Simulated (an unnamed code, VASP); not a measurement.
# TiC in VASP and in the unnamed code

File INCAR:

```
SYSTEM = TiC
ALGO     = Normal         ! electronic algorithm
EDIFF    = 1E-7           ! SCF threshold, eV
EDIFFG   = -0.001         ! ionic threshold
ENCUT    = 600            ! plane-wave cutoff, eV
IBRION   = 2              ! ionic algorithm
ISIF     = 3              ! what is computed and relaxed
ISMEAR   = -1             ! smearing method
LASPH    = .TRUE.         ! aspherical terms in the spheres
LCHARG   = .FALSE.        ! write CHGCAR
LREAL    = .FALSE.        ! projectors in reciprocal space
LWAVE    = .FALSE.        ! write WAVECAR
NELM     = 100            ! most SCF steps
NSW      = 80             ! ionic steps
PREC     = Accurate       ! precision mode
SIGMA    = 0.15           ! smearing width, eV
```

The input KPOINTS:

```
k-points
0
G
  16 16 16
  0 0 0
```

File POSCAR:

```
TiC
1.0
    0.0000000000      2.1303899824      2.1303899824
    2.1303899824      0.0000000000      2.1303899824
    2.1303899824      2.1303899824      0.0000000000
Ti C
1 1
Direct
    0.0000000000      0.0000000000      0.0000000000
    0.5000000000      0.5000000000      0.5000000000
```

Input for the unnamed code:

```yaml
crystal:
  lattice:
    - [0.0, 2.1303899824, 2.1303899824]
    - [2.1303899824, 0.0, 2.1303899824]
    - [2.1303899824, 2.1303899824, 0.0]
  atoms:
    - { symbol: Ti, position: [0.0, 0.0, 0.0] }
    - { symbol: C, position: [0.5, 0.5, 0.5] }
basis:
  ecutwfc: 420
kpoints:
  mp_grid: { grid: [16, 16, 16] }
hamiltonian:
  xc: lda
  pseudopotentials: { kind: paw, paw: { folder: soft_1 } }
scf:
  occupations: { method: fermi_dirac, width: 0.15 }
output:
  forces: true
  stress: true
  eigenvalues: true
relax:
  adjacent_minimum: "off"
  f_tol: 0.001
  max_steps: 60
  cell: { stress_tol: 0.01 }
```

Alike in both runs: task relaxation of cell and atoms; functional LDA; k mesh 16 × 16 × 16; occupations fermi-dirac, width 0.15 eV; no spin polarisation.

|  | VASP | unnamed code |
| --- | --- | --- |
| version | VASP 6.6.1 | unnamed code |
| potentials or method | VASP PAW LDA potentials, release 64 (Ti_sv, C) | scalar-relativistic, plane waves, PAW |
| plane-wave cutoff (eV) | 600 | 420 |
| valence electrons in the cell | 16 | 16 |

```csv
,VASP,unnamed code,unnamed code less VASP
"gap on the k mesh at the Fermi level, each at its own relaxed structure (eV)",none,none,-
relaxed volume (Å³/atom),9.69,9.67,-0.021
relaxed cell length with the largest relative difference (Å),3.015,3.013,-0.0022
```

A gap of «none» marks a metal or a gap that the smearing closes. The unnamed code warned: «pseudo_functional_mismatch».

Run times:

|  | VASP | unnamed code |
| --- | --- | --- |
| wall time | not given | 2 s |
| run on | 1 core | 4 threads |
| processor | Intel Xeon Platinum 8488C (Sapphire Rapids) | Intel Xeon 6975P-C (Granite Rapids) |
| launch command | `mpirun -np 1 vasp_std > vasp.out` | `dft run input.yaml --threads 4 --pin off --max-ram 10240MiB --backend cpu --events-out ev --progress --plain --runs-dir out` |

Each run was timed once on a shared host, so it is rough. The unnamed code's time covers its whole relaxation, of 4 steps. The unnamed code was a development build.
